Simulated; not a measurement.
# Structure relaxation of Cr2B3

The calculation used DFT PBE, scalar-relativistic, plane waves, PAW.

The start is a database structure of Cr2B3, space group Cmcm (No. 63).

The final relaxation ran on this input, with the default PAW datasets:

```yaml
crystal:
  lattice:
    - [1.4654865455, -9.0635609492, 0.0]
    - [1.4654865455, 9.0635609492, 0.0]
    - [0.0, 0.0, 2.9501062123]
  atoms:
    - { symbol: Cr, position: [0.4283950432, 0.5716049568, 0.75] }
    - { symbol: Cr, position: [0.5716049568, 0.4283950432, 0.25] }
    - { symbol: Cr, position: [0.7025517147, 0.2974482853, 0.75] }
    - { symbol: Cr, position: [0.2974482853, 0.7025517147, 0.25] }
    - { symbol: B, position: [0.0235557823, 0.9764442177, 0.75] }
    - { symbol: B, position: [0.9764442177, 0.0235557823, 0.25] }
    - { symbol: B, position: [0.1188020855, 0.8811979145, 0.75] }
    - { symbol: B, position: [0.8811979145, 0.1188020855, 0.25] }
    - { symbol: B, position: [0.8273427392, 0.1726572608, 0.75] }
    - { symbol: B, position: [0.1726572608, 0.8273427392, 0.25] }
basis:
  ecutwfc: 420
kpoints:
  mp_grid: { grid: [14, 14, 14] }
hamiltonian:
  xc: pbe
scf:
  occupations: { method: gaussian, width: 0.1 }
output:
  forces: true
  stress: true
  eigenvalues: true
relax:
  adjacent_minimum: "off"
  f_tol: 0.01
  max_steps: 80
  cell: { stress_tol: 0.05 }
```

Launched as:

```bash
dft run input.yaml --threads 4 --pin off --max-ram 10240MiB --backend cpu --events-out ev --progress --plain --runs-dir out
```

Time: 2.8 min on 4 threads of Intel(R) Xeon(R) Platinum 8259CL CPU @ 2.50GHz (Skylake/Cascade Lake), on a shared host, peak memory 1.5 GiB.

End of the output:

```
SCF converged after 6 iterations
Free energy (F): -14450.821774 eV
Harris-Foulkes:  -14450.821774 eV  (|F-HF|=0.00e0)
Internal energy: -14450.785784 eV  (E = F + TS)
E sigma→0 (E₀):  -14450.803779 eV
Entropy (-TS):   -0.035990 eV (-3.599 meV/atom)
Fermi energy:    17.806345 eV
--- Per-component energies (eV) ---
  E_band       = -521.379741
  E_kinetic    = 1685.965863
  E_local      = -5581.198587  (includes V_loc(G=0)·N_el)
  E_nonlocal   = 381.808153
  E_hartree    = 2460.988207
  E_xc         = -761.151962
  E_vxc        = -954.648733  (∫ρ·V_xc dr)
  E_paw        = -5252.716456  (= ΣΔE_a)
  E_vpaw       = -975.284265  (= ΣTr[D̂ρ^β])
  E_aug_tail   = 0.001453  (compensation charges beyond the density's cutoff)
  E_ewald      = -7384.482456
  E_smearing   = -0.035990  (= −TS)
  E_closure    = 0.000000  (closes the sum)
  Σ components = -14450.821774   (vs F -14450.821774, Δ=0.00e0)
--- Forces (eV/Å), atoms counted from 1 ---
  atom   1  Cr     0.00000000     0.00579165     0.00000000
  atom   2  Cr     0.00000000    -0.00579165     0.00000000
  atom   3  Cr     0.00000000    -0.00359259     0.00000000
  atom   4  Cr     0.00000000     0.00359259     0.00000000
  atom   5  B      0.00000000    -0.00083550     0.00000000
  atom   6  B      0.00000000     0.00083550     0.00000000
  atom   7  B      0.00000000    -0.00026939     0.00000000
  atom   8  B      0.00000000     0.00026939     0.00000000
  atom   9  B      0.00000000    -0.00832374     0.00000000
  atom  10  B      0.00000000     0.00832374     0.00000000
  max |Σ_I F_I| component: 2.17e-19 eV/Å
--- Stress (GPa, compression-positive) ---
       -0.013670       0.000000       0.000000
        0.000000      -0.018826       0.000000
        0.000000       0.000000       0.012071
  P = ⅓ Tr σ = -0.0068 GPa (-0.068 kbar)
--- Relaxed structure (3 steps of the walk, 3 accepted, 1 SCFs on fresh bases) ---
  F+E_penalty+E_count = -14450.82177439 eV   max|allowed force component| = 8.324e-3 eV/Å   (the final SCF, on the basis selected at the relaxed cell)
  cell:  # Å, volume = 78.3820 Å³
    - [1.466843, -9.073254, 0.000000]
    - [1.466843, 9.073254, 0.000000]
    - [0.000000, 0.000000, 2.944690]
  atoms:
    - { symbol: Cr, position: [0.428218, 0.571782, 0.750000] }
    - { symbol: Cr, position: [0.571782, 0.428218, 0.25] }
    - { symbol: Cr, position: [0.702701, 0.297299, 0.750000] }
    - { symbol: Cr, position: [0.297299, 0.702701, 0.25] }
    - { symbol: B, position: [0.023648, 0.976352, 0.750000] }
    - { symbol: B, position: [0.976352, 0.023648, 0.25] }
    - { symbol: B, position: [0.118936, 0.881064, 0.750000] }
    - { symbol: B, position: [0.881064, 0.118936, 0.25] }
    - { symbol: B, position: [0.827289, 0.172711, 0.750000] }
    - { symbol: B, position: [0.172711, 0.827289, 0.25] }
```

Absolute energies hang on the potentials; compare differences alone.

The result has space group Cmcm (No. 63). Cr on Wyckoff site c (2 atoms of the primitive cell) has 12 B at 2.25–2.35 Å; around Cr on Wyckoff site c (2 atoms of the primitive cell) lie 7 B at 2.11–2.26 Å; B on Wyckoff site c (2 atoms of the primitive cell) has 3 B at 1.70–1.73 Å; around B on Wyckoff site c (2 atoms of the primitive cell) lie 3 B at 1.73–1.77 Å, 2 Cr at 2.11 Å and 4 Cr at 2.25 Å.

Against the elements it lies at -0.43 eV/atom. Energies over the elements count from the elements' standard structures at the same level, with no empirical corrections.

The k mesh leaves about 4 meV/atom of noise in metals.

A structure relaxed within its symmetry needn't be a true minimum.